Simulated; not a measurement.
Runs of the program on ZrO2. Symmetry: Fm-3m, No. 225, cubic system. Conventional cell: a = 5.090 Å, b = 5.090 Å, c = 5.090 Å, α = 90.00°, β = 90.00°, γ = 90.00°. Zr (site symmetry m-3m) is surrounded by 8 O at 2.20 Å. O (site symmetry -43m) has 4 Zr at 2.20 Å as nearest neighbours. Measurements of this composition are mostly on another form, of space group No. 14.

```csv
task,level,cell,points for each segment of the path,gap on the mesh (eV),pressure (GPa)
single point,PBE,as given,-,3.41,3.7
band structure,PBE,as given,14,3.41,3.7
band structure,PBEsol,as given,14,(a),-3.8
single point,PBE,"atoms moved at random, drawn with an rms of 0.05 Å",-,3.48,4.9
```

Alike in all rows: potentials or basis built-in PAW; no spin polarisation; k mesh 9 × 9 × 9; cutoff (eV) 420; smearing fermi-dirac 0.05 eV.

Question: Estimate the missing entries.

Answer: (a) 3.34.

Caveats: odd divisions of the mesh miss points on the zone boundary, where band edges often lie, so the gap on the mesh can be too wide (some runs); the k mesh misses the band edges, so the gap on the mesh is wider than the one along the path (some runs); the PAW data sets come from PBE, with cores solved anew for the run's functional, which leaves a small shift of forces and pressure (some runs).

A k mesh can miss the band edges, and the runs leave out spin-orbit coupling on Zr.

Wall-clock times with 3 atoms in the input: PBE band structure, 1.7 s on 2 threads of AMD EPYC 7R43 (Zen 3); PBEsol band structure, 1.8 s on 2 threads of AMD EPYC 7R43 (Zen 3); PBE single point (2 runs), 0.96 to 19 s each on one thread of Intel Xeon at 2.3 GHz. The times give a sense of scale, and aren't a controlled comparison. The hosts were shared, and the program was a development build.
